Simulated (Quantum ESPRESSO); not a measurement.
# Ta3Cu (I4/mmm) in Quantum ESPRESSO: single point with PBEsol

Aim: the single point of Ta3Cu with PBEsol.

Program: Quantum ESPRESSO 7.5. These are calculated values, not measurements. Logs are shortened: lines on timing, memory, paths and dates and some standing lists are left out, and cuts for length are marked.

### Step 1. The undisturbed crystal

Symmetry: I4/mmm, No. 139, tetragonal system. Conventional cell: a = 4.013 Å, b = 4.013 Å, c = 8.416 Å, α = 90.00°, β = 90.00°, γ = 90.00°. Around Ta (site symmetry 4/mmm) lie 4 Cu at 2.84 Å and 8 Ta at 2.91 Å. Ta (site symmetry -4m2) has 8 Ta at 2.84 to 2.91 Å and 4 Cu at 2.91 Å as nearest neighbours. Cu (site symmetry 4/mmm) has 12 Ta at 2.84 to 2.91 Å as nearest neighbours.

The cell comes from a database or a generator and needn't be the stable form of this composition.

### Step 2. Single point, PBEsol (atoms moved at random, drawn with an rms of 0.05 Å)

File pw.in:

```
&CONTROL
  calculation = 'scf'
  prefix = 'pwscf'
  outdir = './tmp'
  pseudo_dir = './pseudo'
  tprnfor = .true.
  tstress = .true.
  disk_io = 'nowf'
/
&SYSTEM
  ibrav = 0
  nat = 4
  ntyp = 2
  ecutwfc = 56
  ecutrho = 448
  nbnd = 39
  occupations = 'smearing'
  smearing = 'fd'
  degauss = 0.00367493
/
&ELECTRONS
  conv_thr = 8d-10
  electron_maxstep = 120
  mixing_beta = 0.5
/
ATOMIC_SPECIES
Ta   180.9479 ta_pbesol_v1.uspp.F.UPF
Cu    63.5460 cu_pbesol_v1.2.uspp.F.UPF
CELL_PARAMETERS angstrom
  -2.0065070000    2.0065070000    4.2081700000
   2.0065070000   -2.0065070000    4.2081700000
   2.0065070000    2.0065070000   -4.2081700000
ATOMIC_POSITIONS crystal
Ta     0.5018490000    0.4935900000   -0.0082050000
Ta     0.2539650000    0.7497910000    0.4980540000
Ta     0.7401210000    0.2482150000    0.4969300000
Cu    -0.0005630000   -0.0013240000   -0.0062980000
K_POINTS automatic
9 9 9 0 0 0
```

Potentials or basis: GBRV 1.5 PBEsol.

Run with:

```
$ OMP_NUM_THREADS=1 mpirun -n 2 pw.x -nk 2 -in pw.in > pw.out
```

pw.out:

```text
This program is part of the open-source Quantum ESPRESSO suite
     for quantum simulation of materials; please cite
[... 10 lines left out ...]
     --------------------
     sticks:   dense  smooth     PW     G-vecs:    dense   smooth      PW
     Sum        3057    1513    467                73349    25841    4361

     Using Slab Decomposition

     bravais-lattice index     =            0
     lattice parameter (alat)  =       9.5913  a.u.
     unit-cell volume          =     457.3316 (a.u.)^3
     number of atoms/cell      =            4
     number of atomic types    =            2
     number of electrons       =        58.00
     number of Kohn-Sham states=           39
     kinetic-energy cutoff     =      56.0000  Ry
     charge density cutoff     =     448.0000  Ry
     scf convergence threshold =      8.0E-10
     mixing beta               =       0.5000
     number of iterations used =            8  plain     mixing
     Exchange-correlation= SLA  PW   PSX  PSC
                           (   1   4  10   8   0   0   0)

     celldm(1)=   9.591330  celldm(2)=   0.000000  celldm(3)=   0.000000
     celldm(4)=   0.000000  celldm(5)=   0.000000  celldm(6)=   0.000000

     crystal axes: (cart. coord. in units of alat)
               a(1) = (  -0.395331   0.395331   0.829112 )
               a(2) = (   0.395331  -0.395331   0.829112 )
               a(3) = (   0.395331   0.395331  -0.829112 )

     reciprocal axes: (cart. coord. in units 2 pi/alat)
               b(1) = (  0.000000  1.264763  0.603055 )
               b(2) = (  1.264763  0.000000  0.603055 )
               b(3) = (  1.264763  1.264763  0.000000 )

     PseudoPot. # 1 for Ta read from file:
     ta_pbesol_v1.uspp.F.UPF
     Pseudo is Ultrasoft + core correction, Zval = 13.0
     Generated by new atomic code, or converted to UPF format
     Using radial grid of  921 points,  7 beta functions with:
                l(1) =   0
                l(2) =   0
                l(3) =   1
                l(4) =   1
                l(5) =   2
                l(6) =   2
                l(7) =   3
     Q(r) pseudized with  6 coefficients,  rinner =    1.300   1.300   1.300
                                                       1.300   1.300   1.300
                                                       1.300

     PseudoPot. # 2 for Cu read from file:
     cu_pbesol_v1.2.uspp.F.UPF
     Pseudo is Ultrasoft + core correction, Zval = 19.0
     Generated by new atomic code, or converted to UPF format
     Using radial grid of  867 points,  6 beta functions with:
                l(1) =   0
                l(2) =   0
                l(3) =   1
                l(4) =   1
                l(5) =   2
                l(6) =   2
     Q(r) pseudized with  8 coefficients,  rinner =    1.150   1.150   1.150
                                                       1.150   1.150

     atomic species   valence    mass     pseudopotential
     Ta               13.00   180.94790     Ta( 1.00)
     Cu               19.00    63.54600     Cu( 1.00)

     No symmetry found

   Cartesian axes

     site n.     atom                  positions (alat units)
         1        Ta     tau(   1) = (  -0.0065087   0.0000213   0.8321335  )
         2        Ta     tau(   2) = (   0.3929114   0.0008808   0.4192837  )
         3        Ta     tau(   3) = (   0.0019861   0.3909174   0.4074307  )
         4        Cu     tau(   4) = (  -0.0027906  -0.0021889   0.0036572  )

     number of k points=   365  Fermi-Dirac smearing, width (Ry)=  0.0037

     Number of k-points >= 100: set verbosity='high' to print them.

     Dense  grid:    73349 G-vectors     FFT dimensions: (  72,  72,  72)

     Smooth grid:    25841 G-vectors     FFT dimensions: (  45,  45,  45)

     Initial potential from superposition of free atoms

     starting charge      56.9969, renormalised to      58.0000

     negative rho (up, down):  2.849E-01 0.000E+00
     Starting wfcs are   52 randomized atomic wfcs

     Self-consistent Calculation

     iteration #  1     ecut=    56.00 Ry     beta= 0.50
     Davidson diagonalization with overlap
     ethr =  1.00E-02,  avg # of iterations =  2.0

     negative rho (up, down):  2.878E-01 0.000E+00

     total energy              =    -828.34417088 Ry
     estimated scf accuracy    <       0.95381874 Ry

     iteration #  2     ecut=    56.00 Ry     beta= 0.50
     Davidson diagonalization with overlap
     ethr =  1.64E-03,  avg # of iterations =  2.5

     negative rho (up, down):  2.885E-01 0.000E+00

     total energy              =    -825.83015250 Ry
     estimated scf accuracy    <      36.66073228 Ry

     iteration #  3     ecut=    56.00 Ry     beta= 0.50
     Davidson diagonalization with overlap
     ethr =  1.64E-03,  avg # of iterations =  3.2

     negative rho (up, down):  2.917E-01 0.000E+00

     total energy              =    -828.75264061 Ry
     estimated scf accuracy    <       0.45622722 Ry

     iteration #  4     ecut=    56.00 Ry     beta= 0.50
     Davidson diagonalization with overlap
     ethr =  7.87E-04,  avg # of iterations =  1.0

     negative rho (up, down):  2.926E-01 0.000E+00

     total energy              =    -828.74329115 Ry
     estimated scf accuracy    <       0.25335499 Ry

     iteration #  5     ecut=    56.00 Ry     beta= 0.50
     Davidson diagonalization with overlap
     ethr =  4.37E-04,  avg # of iterations =  1.0

     negative rho (up, down):  2.938E-01 0.000E+00

     total energy              =    -828.73114328 Ry
     estimated scf accuracy    <       0.16395507 Ry

     iteration #  6     ecut=    56.00 Ry     beta= 0.50
     Davidson diagonalization with overlap
     ethr =  2.83E-04,  avg # of iterations =  1.0

     negative rho (up, down):  2.950E-01 0.000E+00

     total energy              =    -828.71658573 Ry
     estimated scf accuracy    <       0.07675905 Ry

     iteration #  7     ecut=    56.00 Ry     beta= 0.50
     Davidson diagonalization with overlap
     ethr =  1.32E-04,  avg # of iterations =  1.4

     negative rho (up, down):  2.951E-01 0.000E+00

     total energy              =    -828.72226699 Ry
     estimated scf accuracy    <       0.00197688 Ry

     iteration #  8     ecut=    56.00 Ry     beta= 0.50
     Davidson diagonalization with overlap
     ethr =  3.41E-06,  avg # of iterations =  5.4

     negative rho (up, down):  2.949E-01 0.000E+00

     total energy              =    -828.72285849 Ry
     estimated scf accuracy    <       0.00011086 Ry

     iteration #  9     ecut=    56.00 Ry     beta= 0.50
     Davidson diagonalization with overlap
     ethr =  1.91E-07,  avg # of iterations =  2.1

     negative rho (up, down):  2.949E-01 0.000E+00

     total energy              =    -828.72289646 Ry
     estimated scf accuracy    <       0.00004890 Ry

     iteration # 10     ecut=    56.00 Ry     beta= 0.50
     Davidson diagonalization with overlap
     ethr =  8.43E-08,  avg # of iterations =  1.3

     negative rho (up, down):  2.949E-01 0.000E+00

     total energy              =    -828.72288665 Ry
     estimated scf accuracy    <       0.00011664 Ry

     iteration # 11     ecut=    56.00 Ry     beta= 0.50
     Davidson diagonalization with overlap
     ethr =  8.43E-08,  avg # of iterations =  1.3

     negative rho (up, down):  2.949E-01 0.000E+00

     total energy              =    -828.72288373 Ry
     estimated scf accuracy    <       0.00002244 Ry

     iteration # 12     ecut=    56.00 Ry     beta= 0.50
     Davidson diagonalization with overlap
     ethr =  3.87E-08,  avg # of iterations =  2.0

     negative rho (up, down):  2.949E-01 0.000E+00

     total energy              =    -828.72288769 Ry
     estimated scf accuracy    <       0.00000318 Ry

     iteration # 13     ecut=    56.00 Ry     beta= 0.50
     Davidson diagonalization with overlap
     ethr =  5.47E-09,  avg # of iterations =  1.2

     negative rho (up, down):  2.949E-01 0.000E+00

     total energy              =    -828.72288805 Ry
     estimated scf accuracy    <       0.00000002 Ry

     iteration # 14     ecut=    56.00 Ry     beta= 0.50
     Davidson diagonalization with overlap
     ethr =  3.51E-11,  avg # of iterations =  3.8

     negative rho (up, down):  2.949E-01 0.000E+00

     total energy              =    -828.72288805 Ry
     estimated scf accuracy    <       0.00000004 Ry

     iteration # 15     ecut=    56.00 Ry     beta= 0.50
     Davidson diagonalization with overlap
     ethr =  3.51E-11,  avg # of iterations =  2.0

     negative rho (up, down):  2.949E-01 0.000E+00

     End of self-consistent calculation

     Number of k-points >= 100: set verbosity='high' to print the bands.

     the Fermi energy is    17.7772 ev

!    total energy              =    -828.72288805 Ry
     estimated scf accuracy    <          7.1E-10 Ry
     smearing contrib. (-TS)   =      -0.00255274 Ry
     internal energy E=F+TS    =    -828.72033531 Ry

     The total energy is F=E-TS. E is the sum of the following terms:
     one-electron contribution =    -372.10055674 Ry
     hartree contribution      =     216.02038896 Ry
     xc contribution           =    -164.29260016 Ry
     ewald contribution        =    -508.34756738 Ry

     convergence has been achieved in  15 iterations

     negative rho (up, down):  2.949E-01 0.000E+00

     Forces acting on atoms (cartesian axes, Ry/au):

     atom    1 type  1   force =     0.01187582   -0.00326501   -0.01136240
     atom    2 type  1   force =     0.00340611   -0.00880169   -0.00051272
     atom    3 type  1   force =    -0.01411384    0.01074425    0.01721080
     atom    4 type  2   force =    -0.00116808    0.00132245   -0.00533568

     Total force =     0.031821     Total SCF correction =     0.000032

     Computing stress (Cartesian axis) and pressure

     negative rho (up, down):  2.949E-01 0.000E+00
          total   stress  (Ry/bohr**3)                   (kbar)     P=      -63.26
  -0.00039841  -0.00000094  -0.00001058          -58.61       -0.14       -1.56
  -0.00000094  -0.00044585  -0.00001464           -0.14      -65.59       -2.15
  -0.00001058  -0.00001464  -0.00044585           -1.56       -2.15      -65.59

=------------------------------------------------------------------------------=
   JOB DONE.
=------------------------------------------------------------------------------=
```

It took 22 min on 2 MPI ranks of AMD EPYC, shared host; peak memory 1.3 GiB.

What came out:

| Item | Value |
| --- | --- |
| Free energy | -11275.3493 eV |
| Pressure | -6.3 GPa |
| Largest force | 0.635 eV/Å |
| Band gap on the k mesh | none (metal or under the smearing width) |

Forces in eV/Å, atoms in the order of the input:
```
Ta   0.305 -0.084 -0.292
Ta   0.088 -0.226 -0.013
Ta  -0.363  0.276  0.443
Cu  -0.030  0.034 -0.137
```

Levels at points of the mesh, in eV from the Fermi level:
| k point | band 27 | band 28 | band 29 | band 30 | band 31 | band 32 |
| --- | --- | --- | --- | --- | --- | --- |
| (0.00, 0.00, 0.00) | -1.63 | -0.21 | -0.14 | 0.08 | 1.86 | 2.32 |

The run has no spin-orbit coupling, so splittings on Ta are missing.
